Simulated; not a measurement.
# NbN (P-6m2): one cell under locks on the spin (series 3)

Task: run NbN (P-6m2) at one cell with the spin set up in several ways. Cell and atoms stay fixed.

Program: an electronic-structure code. Level of theory: DFT PBEsol+U (U = 4 eV, J = 0.5 eV on Nb d), plane waves, PAW. These are calculated values, not measurements.

### 1 Starting point

It takes space group P-6m2 (No. 187, hexagonal). Conventional cell: a = 2.940 Å, b = 2.940 Å, c = 2.790 Å, α = 90.00°, β = 90.00°, γ = 120.00°. Around Nb (site symmetry -6m2) lie 6 N at 2.20 Å. Around N (site symmetry -6m2) lie 6 Nb at 2.20 Å.

As a file:

```
CELL_PARAMETERS angstrom
2.94000 0.00000 0.00000
-1.47000 2.54611 0.00000
0.00000 0.00000 2.79000
ATOMIC_POSITIONS crystal
Nb 0.00000 0.00000 0.50000
N 0.66667 0.33333 0.00000
```

The runs: total moment held at first, then free, 1.00 μB per cell; site moments held (series factor 0.8; the input gives the size); total moment locked at zero, no site moments, 0.00 μB per cell.

An earlier series on this cell reached its lowest free state from «ferromagnetic start, free, symmetry kept, no search», perhaps among other starts (it ended without moments).

### 2 Total moment held at first, then free, 1.00 μB per cell

input.yaml

```yaml
crystal:
  lattice:
    - [2.93999649, 0.0, 0.0]
    - [-1.46999825, 2.54611165, 0.0]
    - [0.0, 0.0, 2.7899986]
  atoms:
    - { symbol: Nb, position: [0.0, 0.0, 0.5], spin: 1.0 }
    - { symbol: "N", position: [0.6666666667, 0.3333333333, 0.0] }
basis:
  ecutwfc: 420
  ecutrho_ratio: 4
kpoints:
  mp_grid: { grid: [7, 7, 7] }
hamiltonian:
  xc: pbesol
  hubbard: { sites: [{ site: 0, l: d, u: 4.0, j: 0.5 }] }
scf:
  occupations: { method: gaussian, width: 0.05 }
  lower_state_search: "off"
  max_iter: 150
output:
  forces: true
  stress: true
  eigenvalues: true
  populations: true
  hubbard: { sites: [{ site: 0, l: d }] }
magnetization:
  spin_polarized: true
  initial_magnetization: 1.0
  spin_locking: { lock_magnetization: soft, n_iters: 6 }
```

The lock is temporary (n_iters 6) and is released on the way.

The run is started by

```
$ dft run input.yaml --threads 2 --pin off --max-ram 3072MiB --backend cpu --events-out ev --progress --plain --runs-dir out
```

Log, shortened:

```text
Warning: output.stress: scf.convergence.dr2_threshold = 1e-7 eV (the SCF's general default) is looser than the 2e-10 eV advised for a printed stress (1e-10 eV for each atom of the cell: 2). What an SCF threshold leaves in a stress goes as its square root, and in the free energy as the [...]
Warning: RAYON_NUM_THREADS=2 ignored (pool sized by the plan → 2); use --threads N
Nb: projections on atomic orbitals take those of the free atom [Ar 3d10] 4s2 4p6 4d4 5s1, of charge +0.00 (hamiltonian.pseudopotentials.projection_atoms); the dataset's partial waves leave at most 4.9e-6 of an orbital's norm unspanned inside its sphere
N: projections on atomic orbitals take those of the free atom [He] 2s2 2p3, of charge +0.00 (hamiltonian.pseudopotentials.projection_atoms); the dataset's partial waves leave at most 9.3e-9 of an orbital's norm unspanned inside its sphere
[...]
Pseudopotentials: kind: paw
Pseudopotential: Nb, paw, valence charge 13, recommended cutoff 420 eV (normal), Nb.paw
Pseudopotential: N, paw, valence charge 5, recommended cutoff 420 eV (normal), N.paw
Functional definition: PBEsol
[...]
Crystal: 2 atoms, lattice volume = 20.885 Å³
Basis set: ecut = 420 eV, 405 PW (Γ), exchange–correlation on 40×40×40 points (8 copies of the dense FFT grid, shifted against one another)
Bands: 14, of which v1, the nominal top of the filled ones, is band 9 counted from 1 (8 counted from 0)
Symmetry: 12 space group operations
Space group: P-6m2 (ITA 187), of the structure as read, at distance tolerance 2.8e-5 Å
Magnetic group: BNS 187.209 (UNI 1439), of the structure as read, at distance tolerance 2.8e-5 Å
k-points: 32 of 343 (time reversal used)
[...]
Starting moments: Σ|m| = 1 μB on 1 of 2 sites
[...]
WARN: the starting moments were not kept: the SCF closed with an absolute magnetisation of 2.9e-6 μB, where they sum to 1 μB in size (1 site). That is at most 0.1 of that sum. Measured as dr2_m measures the in/out step, that magnetisation stands 2.0e-12 eV from none, at or under the [...]
Per-site moments (μB) at R_I (Å): [(-2.44812164712941e-7, 0.9063007235404704), (5.259769803880087e-7, 0.9063007235404704)]
--- Magnetisation constraints (ε_frz = 1.0e-4 eV) ---
  site  kind          target   achieved (μB)  |Δ|max (μB)  g (eV/μB)  λ_eff  esc  ok  flags
  cell  total_moment  +1.0000  +0.0000        1.00e0       -0.00e0    0.000  0    —   released
Free energy (F): -4872.502803 eV
[...]
E sigma→0 (E₀):  -4872.502803 eV
Fermi energy:    20.009876 eV
[...]
--- DFT+U+J on-site energies (Liechtenstein; fll double counting; per corrected site; eV) ---
  site 0 (l=d): U=4.0000  J=0.5000  Tr N=3.9149  E_int=25.894616  E_dc=21.886601  E_U=4.008014
--- Forces (eV/Å), atoms counted from 1 ---
  atom   1  Nb     0.00000000    -0.00000000    -0.00000000
  atom   2  N     -0.00000000    -0.00000000    -0.00000000
[...]
--- Stress (GPa, compression-positive) ---
        5.740196       0.000000       0.000000
        0.000000       5.740196       0.000000
        0.000000       0.000000      21.459700
  P = ⅓ Tr σ = 10.9800 GPa (109.800 kbar)
--- Band table (eV; the first three rows and the last of 64) ---
  k-point 0 ↑: bands = ["-35.6980", "-11.3083", "-11.2272", "-11.2272", "3.0421", "15.3570", "15.3570", "15.5791", "17.7049", "23.2305", "23.6512", "23.6512", "23.8721", "23.8721"]
[...]
Occupation matrices written to <dir>
--- Löwdin populations: 2 sites ---
  site symbol       q [e]    m [muB]
     0     Nb     12.3153    -0.0000
     1      N      5.6069     0.0000
  spilling = 0.004323 (of n_electrons = 18.000000)
--- Occupation matrices: 1 shell (run DFT+U table (all-electron-ortho-atomic); ε = 4.79e-4) ---
  Nb0 d_4D: site group D3h (-6m2)
  Nb0 d_4D up     Tr n = 1.9575  λ = 0.284 0.284 0.428 0.428 0.534  [2× xz 0.50 E''(1.00) | 2× x2-y2 0.50 E'(1.00) | z2 1.00 A1'(1.00)]
  Nb0 d_4D dn     Tr n = 1.9575  λ = 0.284 0.284 0.428 0.428 0.534  [2× xz 0.50 E''(1.00) | 2× x2-y2 0.50 E'(1.00) | z2 1.00 A1'(1.00)]
  Tr n, λ and their labels are of the run-group-symmetrised matrices; stabiliser: 24 of 24 elements of G0×{1,Θ} (closed), max defect 2.3e-6 at τ = 1.0e-4
```

It took 1.3 s on 2 threads of AMD EPYC 9R45 (Zen 5), shared host; peak memory 0.35 GiB.

End state: no gap, pressure 11.0 GPa, no moment over 0.05 μB in any sphere, largest force component 0.00 eV/Å, 12 symmetry operations imposed.

How the shells are filled (orbitals counted by the eigenvalues of the occupation matrices):

| shell | channel | electrons | over 0.8 | 0.2 to 0.8 | under 0.2 |
| --- | --- | --- | --- | --- | --- |
| Nb 4d (atom 1) | up | 1.96 | 0 | 5 | 0 |
| Nb 4d (atom 1) | down | 1.96 | 0 | 5 | 0 |

(Continued in part 2 of 2.)
